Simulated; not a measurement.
## CaGa: one input, then a changed one

The cell is the one relaxed in the Materials Project (mp-6914), not relaxed further here; entries there can be hypothetical.

First run: DFT, r2SCAN, all-electron PAW with datasets made for the crystal, scalar-relativistic.

Command: `dft run input.yaml --threads 1 --pin off --max-ram 4096MiB --backend cpu --events-out ev --progress --plain --runs-dir out` The run took 100 s on 1 thread of Intel(R) Xeon(R) Platinum 8375C CPU @ 2.90GHz (Ice Lake) (shared host).

```yaml
crystal:
  lattice:
    - [2.1247504, -5.6663137718, 0.0]
    - [2.1247504, 5.6663137718, 0.0]
    - [0.0, 0.0, 4.32819242]
  atoms:
    - { symbol: Ca, position: [0.35566138, 0.64433862, 0.75] }
    - { symbol: Ca, position: [0.64433862, 0.35566138, 0.25] }
    - { symbol: Ga, position: [0.06499498, 0.93500502, 0.75] }
    - { symbol: Ga, position: [0.93500502, 0.06499498, 0.25] }
kpoints:
  mp_grid: { grid: [9, 9, 9] }
  band_path:
    path:
      - [0.0, 0.0, 0.0]
      - [-0.5, 0.5, 0.0]
      - [-0.2851523698, 0.7148476302, 0.0]
      - [0.2851523698, 0.2851523698, 0.0]
      - [0.0, 0.0, 0.0]
      - [0.0, 0.0, 0.5]
      - [0.2851523698, 0.2851523698, 0.5]
      - [-0.2851523698, 0.7148476302, 0.5]
      - [-0.5, 0.5, 0.5]
    npoints: 8
scf:
  occupations: { method: fermi_dirac, width: 0.05 }
hamiltonian:
  xc: r2scan
  pseudopotentials: { kind: all_electron, datasets: crystal }
output:
  forces: true
  stress: true
  eigenvalues: true
  efg: { contact_densities: true }
```

Result: converged; pressure -0.04 GPa; largest force 0.041 eV/Å; no gap on the k mesh; 11 SCF iterations.

A second run of a changed input logged this at its end:

```
SCF iter  69: F=—  HF=-142859.302596 eV  |F-HF|=—  |Δ(HF+E_count)|=   4.66e-5  Δρ=1.73e-2  dr2=7.00e-1  dr2_τ=3.02e-9  ethr=1.53e-3  ⟨swp⟩=2.0  Hψ=4391  notcnv=0
SCF iter  70: F=—  HF=-142859.302545 eV  |F-HF|=—  |Δ(HF+E_count)|=   5.05e-5  Δρ=1.73e-2  dr2=6.96e-1  dr2_τ=5.80e-9  ethr=1.52e-3  ⟨swp⟩=2.0  Hψ=4734  notcnv=0
SCF iter  71: F=—  HF=-142859.302506 eV  |F-HF|=—  |Δ(HF+E_count)|=   3.88e-5  Δρ=1.72e-2  dr2=6.92e-1  dr2_τ=3.13e-9  ethr=1.51e-3  ⟨swp⟩=2.0  Hψ=4461  notcnv=0
SCF iter  72: F=—  HF=-142859.302466 eV  |F-HF|=—  |Δ(HF+E_count)|=   3.98e-5  Δρ=1.72e-2  dr2=6.89e-1  dr2_τ=5.66e-9  ethr=1.51e-3  ⟨swp⟩=2.0  Hψ=4735  notcnv=0
SCF iter  73: F=—  HF=-142859.302435 eV  |F-HF|=—  |Δ(HF+E_count)|=   3.16e-5  Δρ=1.71e-2  dr2=6.85e-1  dr2_τ=3.28e-9  ethr=1.50e-3  ⟨swp⟩=2.0  Hψ=4705  notcnv=0
SCF iter  74: F=—  HF=-142859.302408 eV  |F-HF|=—  |Δ(HF+E_count)|=   2.65e-5  Δρ=1.71e-2  dr2=6.81e-1  dr2_τ=5.40e-9  ethr=1.49e-3  ⟨swp⟩=2.0  Hψ=4660  notcnv=0
SCF iter  75: F=—  HF=-142859.302384 eV  |F-HF|=—  |Δ(HF+E_count)|=   2.40e-5  Δρ=1.70e-2  dr2=6.78e-1  dr2_τ=2.87e-9  ethr=1.48e-3  ⟨swp⟩=2.0  Hψ=4405  notcnv=0
Error: did not converge after 75 iterations: onsite_residual = 1.04e0 (threshold 1.00e-7), under the density mixer `anderson`; raise `scf.max_iter`, which need not help a stalled SCF, or adjust the mixing (`scf.mixing`) or, under a smearing, its width (`scf.occupations.width`, in either direction: another width is another result); this SCF holds its density and magnetisation to the symmetry operations that it keeps, and cannot end on a state that breaks one of them: if the state sought breaks one, re-run with `crystal.symmetry.detect: false`, without `crystal.symmetry.time_reversal: true`, on a non-collinear deck whose state breaks time reversal, with `crystal.symmetry.time_reversal: false` beside it (there exact exchange or a DFT+U term alone can polarise the run; a magnetic state wants starting moments), where the deck allows it (that run may end on another state, and need not converge either); this run sums exchange and correlation on more points than the dense box has (`basis.xc_grid`), where a deck that converges on the dense box may not converge: try another level (where the key is left out runs that use forces, runs that use the stress, dielectric runs by a finite field, finite-displacement phonons, runs of phonons.displacement_patterns under a GGA or a meta-GGA, phonons by method: dfpt, dielectric runs by the response, runs on support functions, runs on PAW files under a meta-GGA or a hybrid on one, runs at kind: all_electron or under a hybrid on a GGA, runs under a text's formulas of a gradient, and runs on PAW files that evaluate rPW86 or Becke's exchange or LYP's correlation can take a finer level, which can go by the root key accuracy; a number is taken as typed), or, where it is served, `1`, the dense box, on which forces and the stress change with where the atoms sit on the grid; a lower level also moves a field's Born charges, by the response (dielectric, § Limitations, in the input reference) or by a finite field; under a meta-GGA, try another mixer (`scf.mixing.algorithm: broyden`); mind that the stability of the state on which such a run converges can go unchecked at the default of `scf.lower_state_search`; see `basis.xc_grid`, Limitations
```

Q: What was wrong with the input?

A: Mixing far too weak, by this change (others could give a like log):
```diff
@@ -25,4 +25,6 @@
 scf:
   occupations: { method: fermi_dirac, width: 0.05 }
+  mixing: { algorithm: anderson, beta: 0.005, ndim: 1 }
+  max_iter: 75
 hamiltonian:
   xc: r2scan
```
